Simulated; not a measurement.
# BaAlGeH: pressure against volume

One table from this session's results is given with a row withheld; the runs are named, their logs left out.

Computed with an electronic-structure code (DFT PBEsol, scalar-relativistic, unless a step's input says otherwise).

## The starting structure

It takes space group P3m1 (No. 156, trigonal). The conventional cell has a = 4.345 Å, b = 4.345 Å, c = 5.216 Å, α = 90.00°, β = 90.00°, γ = 120.00°. Ba (site symmetry 3m) has 3 H at 2.60 Å as nearest neighbours. Al (site symmetry 3m) is surrounded by 1 H at 1.73 Å. Ge (site symmetry 3m) has 3 Al at 2.55 Å as nearest neighbours. H (site symmetry 3m) has 1 Al at 1.73 Å as nearest neighbours.

Structure file:

```
CELL_PARAMETERS angstrom
4.34484 0.00000 0.00000
-2.17242 3.76274 0.00000
0.00000 0.00000 5.21606
ATOMIC_POSITIONS crystal
Ba 0.00000 0.00000 0.00000
Al 0.66667 0.33333 0.53950
Ge 0.33333 0.66667 0.45510
H 0.66667 0.33333 0.87030
```

Atoms are numbered in the order of the input: Ba1, Al2, Ge3, H4.

Set-up of the first run:

Input file input.yaml:

```yaml
crystal:
  lattice:
    - [4.2861179721, 0.0, 0.0]
    - [-2.1430589861, 3.7118870475, 0.0]
    - [0.0, 0.0, 5.145564061]
  atoms:
    - { symbol: Ba, position: [0.0, 0.0, 0.0] }
    - { symbol: Al, position: [0.6666666667, 0.3333333333, 0.5395] }
    - { symbol: Ge, position: [0.3333333333, 0.6666666667, 0.4551] }
    - { symbol: H, position: [0.6666666667, 0.3333333333, 0.8703] }
kpoints:
  mp_grid: { grid: [8, 8, 6] }
  band_path:
    path:
      - [0.0, 0.0, 0.0]
      - [0.5, 0.0, 0.0]
      - [0.3333333333, 0.3333333333, 0.0]
      - [0.0, 0.0, 0.0]
      - [0.0, 0.0, 0.5]
      - [0.5, 0.0, 0.5]
      - [0.3333333333, 0.3333333333, 0.5]
      - [0.0, 0.0, 0.5]
      - [0.5, 0.0, 0.5]
    npoints: 5
scf:
  occupations: { method: fermi_dirac, width: 0.02 }
hamiltonian:
  xc: pbesol
  pseudopotentials: { kind: all_electron, lapw: { basis_error: 0.001 } }
output:
  forces: true
  stress: true
  eigenvalues: true
```

On the command line:

```console
> dft run input.yaml --threads 1 --pin off --max-ram 4096MiB --backend cpu --events-out ev --progress --plain --runs-dir out
```

Steps of the session up to this table: Volume × 0.96, LAPW; Volume × 0.96, PAW; Volume × 0.96, crystal datasets; Volume × 0.99, LAPW; Volume × 0.99, PAW; Volume × 0.99, crystal datasets; Volume × 1.02, LAPW; Volume × 1.02, PAW; Volume × 1.02, crystal datasets; Volume × 1.06, LAPW; Volume × 1.06, PAW; Volume × 1.06, crystal datasets.

One table of the session follows, with a row left open; its other results are not shown here.

It belongs to the step «Fits». 

```
          method  volume (Å³/atom)  pressure (GPa)  gap on the k mesh (eV)  largest force (eV/Å)
            LAPW            20.466            1.04                    0.81                 0.257
            LAPW            21.106           -0.68                    0.81                 0.171
            LAPW            21.745               ?                       ?                     ?
            LAPW            22.598           -3.74                    0.79                 0.059
             PAW            20.466            1.05                    0.81                 0.262
             PAW            21.106           -0.67                    0.81                 0.175
             PAW            21.745           -2.13                    0.80                 0.096
             PAW            22.598           -3.74                    0.79                 0.058
crystal datasets            20.466            1.03                    0.81                 0.257
crystal datasets            21.106           -0.68                    0.81                 0.171
crystal datasets            21.745           -2.14                    0.80                 0.093
crystal datasets            22.598           -3.75                    0.79                 0.059
```

**Question.** Estimate the row for LAPW, 21.745.

**Answer.** pressure (GPa): -2.14; gap on the k mesh (eV): 0.80; largest force (eV/Å): 0.092.

Limits of these values: Shape and positions are held, so a fully relaxed modulus can be lower. Warnings in the runs' records: gradients without spin orbit, crystal datasets made.

Timing: 12 timed runs behind this (inputs of 4 atoms) took 7.9 to 58 s of wall time each (median 20 s), on one thread of Intel Xeon Platinum 8488C (Sapphire Rapids). The hosts were shared with other jobs. The program was a development build.
